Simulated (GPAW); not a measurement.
The system is CrBr2.

```
CELL_PARAMETERS angstrom
3.74467 -1.83106 0.00000
3.74467 1.83106 0.00000
-0.72685 0.00000 6.46595
ATOMIC_POSITIONS crystal
Br 0.35423 0.35423 0.76677
Br 0.64577 0.64577 0.23323
Cr 0.00000 0.00000 0.00000
```

The cell is a database's computed one.

Program: GPAW 26.7.0. Alike in all runs: spin collinear, ferromagnetic start; cell as given; cutoff (eV) 600; smearing fermi-dirac 0.05 eV.

Problem. Order these runs on this cell by their pressure, lowest first.
A. level PBEsol; potentials or basis PAW data sets generated in the run's folder for this functional, pw; k mesh 8 × 8 × 4
B. level r2SCAN; potentials or basis GPAW PAW data sets (gpaw-data 1.2.1), pw; k mesh 5 × 5 × 3; ranks 4; band path GYFLI,I1ZF1,YX1,XGN,MG; band points 80
C. level LDA; potentials or basis the program's PAW data sets (release 1.2.1) made for this functional, pw; k mesh 5 × 5 × 3; band path GYFLI,I1ZF1,YX1,XGN,MG; band points 80

Solution. C (-4.2 GPa), A (-2.2 GPa), B (-0.7 GPa).

Caveats: this functional lacks dispersion, which binds the layers, so the pressure and a relaxed spacing across them are unreliable (some runs); the PAW data sets were made with another functional, which shifts forces and pressure a little (some runs).

Not every run made on this cell is shown here.

Wall time of the runs with 3 atoms in the input: PBEsol single point, 2.6 min on one thread of Arm Neoverse V2; r2SCAN band structure, 3.1 min on 4 MPI ranks of Arm Neoverse V1; LDA band structure, 7.1 min on one thread of Intel Xeon at 2.5 GHz (Skylake/Cascade Lake). Each time covers all that its run computed. The hosts were shared with other jobs.
